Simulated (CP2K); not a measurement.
# CuO (P4/mmm) in CP2K: further runs

One crystal, CuO, is run at these levels: PBE; tasks: band structure.

Program: CP2K 2026.2. These are calculated values, not measurements. Logs are shortened: lines on timing, memory, paths and dates and some standing lists are left out, and cuts for length are marked.

### Step 1. Starting point

Symmetry: P4/mmm, No. 123, tetragonal system. The conventional cell has a = 4.161 Å, b = 4.161 Å, c = 3.888 Å, α = 90.00°, β = 90.00°, γ = 90.00°. Cu (site symmetry mmm) is surrounded by 4 O at 1.94 to 2.08 Å. Cu (site symmetry 4/mmm) is surrounded by 6 O at 1.94 to 2.08 Å. O (site symmetry 4/mmm) is surrounded by 6 Cu at 1.94 to 2.08 Å. O (site symmetry mmm) is surrounded by 4 Cu at 1.94 to 2.08 Å.

Measurements of this composition are mostly on another form, of space group No. 15.

### Step 2. Band structure, PBE

Input file cuo_bands.inp:

```
&GLOBAL
  PROJECT cuo_bands
  RUN_TYPE ENERGY_FORCE
  PRINT_LEVEL LOW
&END GLOBAL
&FORCE_EVAL
  METHOD QS
  STRESS_TENSOR ANALYTICAL
  &DFT
    BASIS_SET_FILE_NAME BASIS_MOLOPT
    POTENTIAL_FILE_NAME GTH_POTENTIALS
    &MGRID
      CUTOFF 600
      REL_CUTOFF 60
      NGRIDS 5
    &END MGRID
    &QS
      METHOD GPW
      EPS_DEFAULT 1.0E-10
    &END QS
    &KPOINTS
      SCHEME MONKHORST-PACK 7 7 7
      GAMMA_CENTERED T
      SYMMETRY T
      SYMMETRY_BACKEND SPGLIB
    &END KPOINTS
    &SCF
      SCF_GUESS ATOMIC
      EPS_SCF 1.0E-6
      MAX_SCF 100
      ADDED_MOS 27
      CHOLESKY OFF
      EPS_EIGVAL 1.0E-7
      &DIAGONALIZATION ON
        ALGORITHM STANDARD
      &END DIAGONALIZATION
      &MIXING ON
        METHOD BROYDEN_MIXING
        ALPHA 0.4
        BETA 1.5
        NBUFFER 8
      &END MIXING
      &SMEAR ON
        METHOD FERMI_DIRAC
        ELECTRONIC_TEMPERATURE [K] 580.226
      &END SMEAR
    &END SCF
    &XC
      &XC_FUNCTIONAL
        &GGA_X_PBE
        &END GGA_X_PBE
        &GGA_C_PBE
        &END GGA_C_PBE
      &END XC_FUNCTIONAL
    &END XC
    &PRINT
      &KPOINTS ON
      &END KPOINTS
      &MULLIKEN ON
      &END MULLIKEN
      &MO ON
        ENERGIES T
        OCCUPATION_NUMBERS T
        &EACH
          QS_SCF 0
        &END EACH
        ADD_LAST NUMERIC
      &END MO
      &LOWDIN ON
      &END LOWDIN
      &HIRSHFELD ON
        SHAPE_FUNCTION DENSITY
      &END HIRSHFELD
      &BAND_STRUCTURE
        FILE_NAME bands.bs
        ADDED_MOS 4
        &KPOINT_SET
          UNITS B_VECTOR
          NPOINTS 8
          SPECIAL_POINT GAMMA 0.00000000 0.00000000 0.00000000
          SPECIAL_POINT X 0.00000000 0.50000000 0.00000000
          SPECIAL_POINT M 0.50000000 0.50000000 0.00000000
          SPECIAL_POINT GAMMA 0.00000000 0.00000000 0.00000000
          SPECIAL_POINT Z 0.00000000 0.00000000 0.50000000
          SPECIAL_POINT R 0.00000000 0.50000000 0.50000000
          SPECIAL_POINT A 0.50000000 0.50000000 0.50000000
          SPECIAL_POINT Z 0.00000000 0.00000000 0.50000000
        &END KPOINT_SET
        &KPOINT_SET
          UNITS B_VECTOR
          NPOINTS 8
          SPECIAL_POINT X 0.00000000 0.50000000 0.00000000
          SPECIAL_POINT R 0.00000000 0.50000000 0.50000000
        &END KPOINT_SET
        &KPOINT_SET
          UNITS B_VECTOR
          NPOINTS 8
          SPECIAL_POINT M 0.50000000 0.50000000 0.00000000
          SPECIAL_POINT A 0.50000000 0.50000000 0.50000000
        &END KPOINT_SET
      &END BAND_STRUCTURE
    &END PRINT
  &END DFT
  &SUBSYS
    &CELL
      ABC 4.1609370000 4.1609370000 3.8876430000
      ALPHA_BETA_GAMMA 90.0000000000 90.0000000000 90.0000000000
      PERIODIC XYZ
    &END CELL
    &COORD
      Cu  2.0804685000 0.0000000000 1.9438215000
      Cu  0.0000000000 2.0804685000 1.9438215000
      Cu  0.0000000000 0.0000000000 0.0000000000
      O   0.0000000000 0.0000000000 1.9438215000
      O   2.0804685000 0.0000000000 0.0000000000
      O   0.0000000000 2.0804685000 0.0000000000
    &END COORD
    &KIND Cu
      BASIS_SET DZVP-MOLOPT-SR-GTH-q11
      POTENTIAL GTH-PBE-q11
    &END KIND
    &KIND O
      BASIS_SET DZVP-MOLOPT-SR-GTH-q6
      POTENTIAL GTH-PBE-q6
    &END KIND
    &PRINT
      &ATOMIC_COORDINATES ON
      &END ATOMIC_COORDINATES
      &CELL ON
      &END CELL
      &SYMMETRY ON
      &END SYMMETRY
    &END PRINT
  &END SUBSYS
  &PRINT
    &FORCES ON
    &END FORCES
    &STRESS_TENSOR ON
    &END STRESS_TENSOR
  &END PRINT
&END FORCE_EVAL
```

Potentials or basis: GTH_POTENTIALS Cu GTH-PBE-q11, O GTH-PBE-q6; DZVP-MOLOPT-SR-GTH basis.

Launch:

```sh
OMP_NUM_THREADS=1 mpirun -n 2 cp2k.psmp -i cuo_bands.inp -o cuo_bands.out
```

cuo_bands.out:

```text

 CP2K| version string:                                       CP2K version 2026.2
 CP2K| Input file name                                             cuo_bands.inp

 GLOBAL| Force Environment number                                              1
 GLOBAL| Basis set file name                                        BASIS_MOLOPT
 GLOBAL| Potential file name                                      GTH_POTENTIALS
 GLOBAL| MM Potential file name                                     MM_POTENTIAL
 GLOBAL| Coordinate file name                                      __STD_INPUT__
 GLOBAL| Method name                                                        CP2K
 GLOBAL| Project name                                                  cuo_bands
 GLOBAL| Run type                                                   ENERGY_FORCE
 GLOBAL| FFT library                                                       FFTW3
 GLOBAL| Diagonalization library                                       ScaLAPACK
 GLOBAL| Cholesky decomposition library                                ScaLAPACK
 GLOBAL| DGEMM library                                                      BLAS
 GLOBAL| Direct generalized diagonalization requested                          F
 GLOBAL| Matrix multiplication library                                 ScaLAPACK
 GLOBAL| Global print level                                                  LOW
 GLOBAL| Total number of message passing processes                             2
 GLOBAL| Number of threads for this process                                    1
 GLOBAL| CPU model name                                                  UNKNOWN

 CELL| Volume [angstrom^3]:                                            67.308306
 CELL| Vector a [angstrom]:       4.161     0.000     0.000   |a| =     4.160937
 CELL| Vector b [angstrom]:       0.000     4.161     0.000   |b| =     4.160937
 CELL| Vector c [angstrom]:       0.000     0.000     3.888   |c| =     3.887643
 CELL| Angle (b,c), alpha [degree]:                                    90.000000
 CELL| Angle (a,c), beta  [degree]:                                    90.000000
 CELL| Angle (a,b), gamma [degree]:                                    90.000000
 CELL| Numerically orthorhombic:                                             YES
 CELL| Periodicity                                                           XYZ

 CELL_REF| Volume [angstrom^3]:                                        67.308306
 CELL_REF| Vector a [angstrom     4.161     0.000     0.000   |a| =     4.160937
 CELL_REF| Vector b [angstrom     0.000     4.161     0.000   |b| =     4.160937
 CELL_REF| Vector c [angstrom     0.000     0.000     3.888   |c| =     3.887643
 CELL_REF| Angle (b,c), alpha [degree]:                                90.000000
 CELL_REF| Angle (a,c), beta  [degree]:                                90.000000
 CELL_REF| Angle (a,b), gamma [degree]:                                90.000000
 CELL_REF| Numerically orthorhombic:                                         YES
 CELL_REF| Periodicity                                                       XYZ

[... 9 lines left out ...]

  Total number of            - Atomic kinds:                                   2
                             - Atoms:                                          6
                             - Shell sets:                                     6
                             - Shells:                                        36
                             - Primitive Cartesian functions:                 33
                             - Cartesian basis functions:                    132
                             - Spherical basis functions:                    114

  Maximum angular momentum of- Orbital basis functions:                        3
                             - Local part of the GTH pseudopotential:          2
                             - Non-local part of the GTH pseudopotential:      4

 MODULE QUICKSTEP: ATOMIC COORDINATES IN ANGSTROM

   Atom Kind Element         X             Y             Z       Z(eff)     Mass
      1    1 Cu   29      2.080468      0.000000      1.943822  11.0000  63.5460
      2    1 Cu   29      0.000000      2.080468      1.943822  11.0000  63.5460
      3    1 Cu   29      0.000000      0.000000      0.000000  11.0000  63.5460
      4    2 O     8      0.000000      0.000000      1.943822   6.0000  15.9994
      5    2 O     8      2.080468      0.000000      0.000000   6.0000  15.9994
      6    2 O     8      0.000000      2.080468      0.000000   6.0000  15.9994

 Crystal Symmetry Information
       International Symbol:                                              P4/mmm
       Point Group Symbol:                                                 4/mmm
[... 119 lines left out ...]
  Core density on regular grids:               50.9999999957       -0.0000000043
  Total charge density on r-space grids:       -0.0000000027
  Total charge density g-space grids:          -0.0000000027

  Overlap energy of the core charge distribution:               0.00000003587824
  Self energy of the core charge distribution:               -317.78694088589810
  Core Hamiltonian energy:                                    100.86216284498316
  Hartree energy:                                              58.33205070134067
  Exchange-correlation energy:                                -33.73895281972338
  Electronic entropic energy:                                  -0.00101160792200
  Fermi energy:                                                 0.14944761817708

  Total energy:                                              -192.33269173023959
  Total energy (extrapolated to T->0):                       -192.33218592627858

 MO| EIGENVALUES AND OCCUPATION NUMBERS FOR K POINT 1
 MO|
 MO|  Index      Eigenvalue [a.u.]        Eigenvalue [eV]             Occupation
 MO|      1              -0.557114             -15.159847               2.000000
 MO|      2              -0.490334             -13.342674               2.000000
 MO|      3              -0.488957             -13.305185               2.000000
 MO|      4              -0.138537              -3.769773               2.000000
 MO|      5              -0.117854              -3.206979               2.000000
 MO|      6              -0.117549              -3.198679               2.000000
[... 812 lines left out ...]
 MO|     52               1.495595              40.697200               0.000000
 MO|     53               1.500643              40.834568               0.000000
 MO| Sum:                                                              49.999966
 MO| E(Fermi):            0.149448 a.u.          4.066677 eV

 [... the levels of further k-points ...]

 !-----------------------------------------------------------------------------!
                     Mulliken Population Analysis

 #  Atom  Element  Kind  Atomic population                           Net charge
       1     Cu       1         10.605767                              0.394233
       2     Cu       1         10.605767                              0.394233
       3     Cu       1         10.561475                              0.438525
       4     O        2          6.443756                             -0.443756
       5     O        2          6.391618                             -0.391618
       6     O        2          6.391618                             -0.391618
 # Total charge                             51.000000                  0.000000

 !-----------------------------------------------------------------------------!

 !-----------------------------------------------------------------------------!
                           Hirshfeld Charges

  #Atom  Element  Kind  Ref Charge     Population                    Net charge
      1       Cu     1      11.000         10.688                         0.312
      2       Cu     1      11.000         10.688                         0.312
      3       Cu     1      11.000         10.649                         0.351
      4       O      2       6.000          6.278                        -0.278
      5       O      2       6.000          6.348                        -0.348
      6       O      2       6.000          6.348                        -0.348

  Total Charge                                                            0.000
 !-----------------------------------------------------------------------------!

 LOWDIN POPULATION ANALYSIS

 #  Atom  Element  Kind  Atomic population                           Net charge
       1     Cu       1         10.838033                              0.161967
       2     Cu       1         11.266740                             -0.266740
       3     Cu       1         11.134978                             -0.134978
       4     O        2          5.907242                              0.092758
       5     O        2          5.847543                              0.152457
       6     O        2          6.005464                             -0.005464
 # Total charge                             51.000000                  0.000000

 KPOINTS| Band Structure Calculation
 KPOINTS| Number of k-point sets                                               3
 KPOINTS| Number of added MOs/bands                                            4
 KPOINTS| Number of k-points in set    1                                      57
 KPOINTS| In units of b-vector [2pi/Bohr]
 KPOINTS| Special point     1       GAMMA     0.000000     0.000000     0.000000
 KPOINTS| Special point     2           X     0.000000     0.500000     0.000000
 KPOINTS| Special point     3           M     0.500000     0.500000     0.000000
 KPOINTS| Special point     4       GAMMA     0.000000     0.000000     0.000000
 KPOINTS| Special point     5           Z     0.000000     0.000000     0.500000
 KPOINTS| Special point     6           R     0.000000     0.500000     0.500000
 KPOINTS| Special point     7           A     0.500000     0.500000     0.500000
 KPOINTS| Special point     8           Z     0.000000     0.000000     0.500000
 KPOINTS| Number of k-points in set    2                                       9
 KPOINTS| In units of b-vector [2pi/Bohr]
 KPOINTS| Special point     1           X     0.000000     0.500000     0.000000
 KPOINTS| Special point     2           R     0.000000     0.500000     0.500000
 KPOINTS| Number of k-points in set    3                                       9
 KPOINTS| In units of b-vector [2pi/Bohr]
 KPOINTS| Special point     1           M     0.500000     0.500000     0.000000
 KPOINTS| Special point     2           A     0.500000     0.500000     0.500000

 ENERGY| Total FORCE_EVAL ( QS ) energy [hartree]           -192.332687575541769

 FORCES| Atomic forces [hartree/bohr]
 FORCES|   Atom     x               y               z               |f|
 FORCES|      1 -1.63659922E-09  1.25563145E-09  1.72477221E-09   2.68884855E-09
 FORCES|      2  1.25443719E-09 -1.63681187E-09  1.72538308E-09   2.68881248E-09
 FORCES|      3  1.53339519E-09  1.53386477E-09  1.84247800E-09   2.84583329E-09
 FORCES|      4  4.63193551E-10  4.61751099E-10  4.10140766E-10   7.71995979E-10
 FORCES|      5 -4.05144748E-10  3.25307839E-10  3.54938346E-10   6.29244536E-10
 FORCES|      6  3.26234125E-10 -4.04786558E-10  3.54364812E-10   6.29170312E-10
 FORCES| Sum     1.53551609E-09  1.53495674E-09  6.41207721E-09
 FORCES| Total atomic force                                       6.76968507E-09

 STRESS| Analytical stress tensor [bar]
 STRESS|                        x                   y                   z
 STRESS|      x        3.89172905685E+04  -4.71076598704E-04   4.39480938804E-04
 STRESS|      y       -4.71076598704E-04   3.89172321365E+04   4.39260118183E-04
 STRESS|      z        4.39480938804E-04   4.39260118183E-04   5.99201459080E+04
 STRESS| 1/3 Trace                                             4.59182228710E+04
 STRESS| Determinant                                           9.07522505975E+13

 STRESS| Eigenvectors and eigenvalues of the analytical stress tensor [bar]
 STRESS|                        1                   2                   3
 STRESS| Eigenvalues   3.89172321327E+04   3.89172905723E+04   5.99201459080E+04
 STRESS|      x           0.008061176918      0.999967508185      0.000000020925
 STRESS|      y           0.999967508185     -0.008061176918      0.000000020914
 STRESS|      z          -0.000000021082     -0.000000020756      1.000000000000
```

Run time: 69 s. Hardware: 2 MPI ranks of Arm Neoverse V2, shared host.

What came out:

```yaml
Free_energy: -5233.6386 eV
Pressure: 4.6 GPa
Band_gap_on_the_k_mesh: none (metal or under the smearing width)
Mulliken_charges: Cu +0.39, +0.44; O -0.44, -0.39 e
Hirshfeld_charges: Cu +0.31, +0.35; O -0.28, -0.35 e
```

Levels at the corners of the path, in eV from the Fermi level:
```tsv
point	band 23	band 24	band 25	band 26	band 27	band 28	band 29	band 30
Γ	-1.59	-1.46	-1.43	-1.40	-1.40	1.31	6.41	8.13
X	-1.60	-1.55	-1.06	-0.74	-0.65	3.95	4.08	8.84
M	-1.51	-0.71	-0.50	-0.50	0.98	3.76	6.41	6.41
Γ	-1.59	-1.46	-1.43	-1.40	-1.40	1.31	6.41	8.13
Z	-1.23	-0.77	-0.21	-0.21	0.09	5.18	6.90	7.93
R	-0.78	-0.48	-0.12	1.18	1.25	4.77	6.60	7.89
A	0.18	1.21	1.22	1.30	1.30	2.04	7.07	8.56
Z	-1.23	-0.77	-0.21	-0.21	0.09	5.18	6.90	7.93
X	-1.60	-1.55	-1.06	-0.74	-0.65	3.95	4.08	8.84
R	-0.78	-0.48	-0.12	1.18	1.25	4.77	6.60	7.89
M	-1.51	-0.71	-0.50	-0.50	0.98	3.76	6.41	6.41
A	0.18	1.21	1.22	1.30	1.30	2.04	7.07	8.56
```

Caveat: Mulliken charges move with the basis; the basis of atomic orbitals isn't converged, which shifts pressures, moduli and gaps; an odd number of electrons without spin polarisation forces a metal; a magnetic or distorted state may lie lower; the run has no spin polarisation; semilocal functionals often make such compounds metallic where correlation or magnetic order opens a gap, which also shifts bond lengths.

### Step 3. Band structure, PBE

Edit cuo_bands.inp of step 2 so:

```diff
@@ -119,3 +119,3 @@
       BASIS_SET DZVP-MOLOPT-SR-GTH-q11
-      POTENTIAL GTH-PBE-q11
+      POTENTIAL GTH-PADE-q11
     &END KIND
@@ -123,3 +123,3 @@
       BASIS_SET DZVP-MOLOPT-SR-GTH-q6
-      POTENTIAL GTH-PBE-q6
+      POTENTIAL GTH-PADE-q6
     &END KIND
```

Potentials or basis: GTH_POTENTIALS Cu GTH-PADE-q11, O GTH-PADE-q6; DZVP-MOLOPT-SR-GTH basis.

Launch:

```sh
OMP_NUM_THREADS=1 mpirun -n 2 cp2k.psmp -i cuo_bands.inp -o cuo_bands.out
```

Wall time 74 s (2 MPI ranks of Arm Neoverse V2, shared host).

The run converged. Its results:

```
Free energy            : -5248.9332 eV
Pressure               : 2.7 GPa
Band gap on the k mesh : none (metal or under the smearing width)
Mulliken charges       : Cu +0.36, +0.39; O -0.40, -0.36 e
Hirshfeld charges      : Cu +0.32, +0.36; O -0.28, -0.35 e
```

Stress tensor (GPa, compression positive):
```
2.55 0.00 0.00
0.00 2.55 0.00
0.00 0.00 2.92
```

Levels at the corners of the path, in eV from the Fermi level:
| point | band 23 | band 24 | band 25 | band 26 | band 27 | band 28 | band 29 | band 30 |
| --- | --- | --- | --- | --- | --- | --- | --- | --- |
| Γ | -1.60 | -1.46 | -1.42 | -1.38 | -1.38 | 1.43 | 6.49 | 8.12 |
| X | -1.59 | -1.54 | -1.05 | -0.73 | -0.63 | 4.05 | 4.11 | 8.87 |
| M | -1.49 | -0.69 | -0.49 | -0.49 | 0.96 | 3.79 | 6.46 | 6.46 |
| Γ | -1.60 | -1.46 | -1.42 | -1.38 | -1.38 | 1.43 | 6.49 | 8.12 |
| Z | -1.21 | -0.76 | -0.21 | -0.21 | 0.09 | 5.20 | 6.99 | 7.96 |
| R | -0.76 | -0.48 | -0.12 | 1.16 | 1.24 | 4.80 | 6.65 | 7.94 |
| A | 0.17 | 1.19 | 1.20 | 1.29 | 1.29 | 2.10 | 7.19 | 8.69 |
| Z | -1.21 | -0.76 | -0.21 | -0.21 | 0.09 | 5.20 | 6.99 | 7.96 |
| X | -1.59 | -1.54 | -1.05 | -0.73 | -0.63 | 4.05 | 4.11 | 8.87 |
| R | -0.76 | -0.48 | -0.12 | 1.16 | 1.24 | 4.80 | 6.65 | 7.94 |
| M | -1.49 | -0.69 | -0.49 | -0.49 | 0.96 | 3.79 | 6.46 | 6.46 |
| A | 0.17 | 1.19 | 1.20 | 1.29 | 1.29 | 2.10 | 7.19 | 8.69 |

Caveat: Mulliken charges move with the basis; the potentials were made for another functional, which shifts forces and pressure; the basis of atomic orbitals isn't converged, which shifts pressures, moduli and gaps; an odd number of electrons without spin polarisation forces a metal; a magnetic or distorted state may lie lower; the run has no spin polarisation; semilocal functionals often make such compounds metallic where correlation or magnetic order opens a gap, which also shifts bond lengths.
